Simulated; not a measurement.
The system is ScS.

```xyz
2
Lattice="0.0000 2.5830 2.5830 2.5830 0.0000 2.5830 2.5830 2.5830 0.0000" Properties=species:S:1:pos:R:3 pbc="T T T"
Sc    2.5830    2.5830    2.5830
S     0.0000    0.0000    0.0000
```

Base run:

| Property | Result |
| --- | --- |
| Program | unnamed code |
| Functional | revPBE |
| Potentials or basis | built-in PAW |
| Cutoff | 420 eV (not typed: the program's choice for these potentials) |
| k mesh | 9 × 9 × 9 |
| Occupations | fermi-dirac, width 0.05 eV |
| Spin | no spin polarisation |

Its results: band gap on the k mesh none (metal or under the smearing width); pressure 5.3 GPa.

After a change of settings the same cell gave: band gap on the k mesh none (metal or under the smearing width); pressure -4.3 GPa. Which change was it?
A. functional from revPBE to LDA
B. functional from revPBE to r2SCAN; cutoff from 420 eV (not typed: the program's choice for these potentials) to 500 eV (not typed: the program's choice for these potentials)
C. functional from revPBE to PBEsol
D. functional from revPBE to RPBE

A.

LDA binds more tightly than revPBE, so the same cell stands under less pressure.

Caveats: the PAW data sets come from PBE, with cores solved anew for the run's functional, which leaves a small shift of forces and pressure.

Runs at the PBE level aren't shown here.

Cost: 6 timed runs behind this (inputs of 2 atoms) needed 1.1 to 3.6 s of wall time each (median 1.2 s), on 2 threads of Arm Neoverse V2. For example: LDA band structure, 1.1 s; RPBE band structure, 1.2 s; revPBE band structure, 1.2 s; PBEsol band structure, 1.2 s; r2SCAN band structure, 3.6 s. The times give a sense of scale, and aren't a controlled comparison. The hosts were shared, and the program was a development build.
